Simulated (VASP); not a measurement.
# Ga2S3: single point with PBE

The system is Ga2S3.

```
Ga S
1.0
     0.00000    6.41852    0.00000
     5.57393   -3.20926    0.00000
     3.64729    0.00000   -6.02952
Ga S
4 6
Cartesian
  3.6489 2.5372 -5.2953
  1.8504 3.8181 -2.3319
  5.5281 -0.4021 -5.2737
  3.6358 0.4649 -2.1705
  5.5088 -2.6248 -0.0996
  7.3210 2.5761 -3.1894
  5.5651 -0.6210 -3.0268
  3.8763 0.6175 -0.0172
  5.4676 3.6248 -5.9810
  3.7280 2.8466 -3.1038
```

| Property | Result |
| --- | --- |
| Program | VASP 6.6.1 |
| Task | single point |
| Functional | PBE |
| Potentials or basis | VASP PAW PBE potentials, release 64 (Ga_d, S) |
| Cutoff | 520 eV |
| k mesh | 3 × 3 × 3 |
| Occupations | methfessel-paxton, width 0.15 eV |
| Spin | no spin polarisation |
| Dipole correction | no |
| Further INCAR settings | ALGO = Fast; EDIFF = 1e-06; NBANDS = 55 |

```json
{
 "Pressure": "3.1 GPa",
 "Largest force": "2.597 eV/Å",
 "Band gap on the k mesh": "1.63 eV, direct"
}
```

Forces in eV/Å, atoms in the order of the input:
```
Ga  -0.048  0.150 -0.076
Ga  -0.524 -0.332  0.821
Ga  -0.984 -0.198 -0.931
Ga  -0.791 -0.181 -2.467
S    0.827 -1.528 -0.159
S    0.978  1.582  0.456
S   -0.026  0.013  0.415
S   -1.094  0.496  1.052
S    1.199  1.358 -0.620
S    0.462 -1.360  1.509
```

Stress tensor (GPa, compression positive):
```
 1.93 -1.16 -0.52
-1.16  2.25  0.32
-0.52  0.32  5.21
```

Levels at points of the mesh, in eV from the valence-band top:
```csv
k point,band 41,band 42,band 43,band 44,band 45,band 46,band 47,band 48
"(0.00, 0.00, 0.00)",-0.95,-0.63,-0.47,0.00,1.63,2.12,2.97,3.38
```

It took 2.2 min on 1 thread of Intel(R) Xeon(R) 6975P-C (Granite Rapids) (shared host), peak memory 0.39 GiB.

Caveat: the k mesh is coarse (spacing up to 0.44 Å⁻¹), so the values aren't converged; an odd mesh through Γ misses points on the zone boundary, where band edges often lie; forces of over 1 eV/Å show positions far from the minimum, so gaps and moduli don't describe the material at rest. PBE gaps usually lie below the measured ones, often by a third to a half.
